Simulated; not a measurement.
## Relaxing SrCd

Method: DFT r2SCAN, scalar-relativistic, plane waves, PAW. Run with 500 eV cutoff, 14×14×14 k-mesh, Gaussian smearing of 0.10 eV, no spin polarisation.

What was changed: uniaxial strain along a, with b, c and atoms relaxed: -4.0 %.

Command:

```bash
dft run input.yaml --threads 1 --pin off --max-ram 2560MiB --backend cpu --events-out ev --progress --plain --runs-dir out
```

Input:

```yaml
crystal:
  lattice:
    - [3.8823364759, 0.0, 0.0]
    - [0.0, 4.0845415007, 0.0]
    - [0.0, 0.0, 4.0845415007]
  atoms:
    - { symbol: Sr, position: [0.5, 0.5, 0.5] }
    - { symbol: Cd, position: [0.0, 0.0, 0.0] }
basis:
  ecutwfc: 500
kpoints:
  mp_grid: { grid: [14, 14, 14] }
hamiltonian:
  xc: r2scan
scf:
  occupations: { method: gaussian, width: 0.1 }
output:
  forces: true
  stress: true
  eigenvalues: true
relax:
  adjacent_minimum: "off"
  f_tol: 0.008
  max_steps: 40
  cell: { stress_tol: 0.015, fix: [a, angles] }
```

F is the free energy. Steps run on the plane waves of an earlier cell, but the last one, and at times one on the way, on a freshly chosen basis, so a repeated geometry can differ a little in energy. The held parts of the cell keep their stress, so P needn't end at zero.

Steps:

| step | F − F(1) (eV) | largest force component (eV/Å) | V (Å³/atom) | P (GPa) |
| --- | --- | --- | --- | --- |
| 1 | 0.0000 | 0.000 | 32.385 | 0.50 |
| 2 | 0.0000 | 0.000 | 32.466 | 0.42 |
| 3 | 0.0000 | 0.000 | 32.513 | 0.38 |
| 4 | -0.0001 | 0.000 | 32.513 | 0.38 |

Relaxed structure:

```yaml
crystal:
  lattice:
    - [3.88234, 0.00000, 0.00000]
    - [0.00000, 4.09261, 0.00000]
    - [0.00000, 0.00000, 4.09261]
  atoms:
    - { symbol: Sr, position: [0.50000, 0.50000, 0.50000] }
    - { symbol: Cd, position: [0.00000, 0.00000, 0.00000] }
```

The structure is tetragonal, space group P4/mmm (No. 123). The conventional cell has a = 4.093 Å, b = 4.093 Å, c = 3.882 Å, α = 90.00°, β = 90.00°, γ = 90.00°. Sr (site symmetry 4/mmm) has 8 Cd at 3.48 Å and 2 Sr at 3.88 Å as nearest neighbours. Cd (site symmetry 4/mmm) has 8 Sr at 3.48 Å and 2 Cd at 3.88 Å as nearest neighbours.

The run converged. The run took 110 s on 1 thread of AMD EPYC 7R43 64-Core Processor (Zen 3), on a shared host, peak memory 0.8 GiB.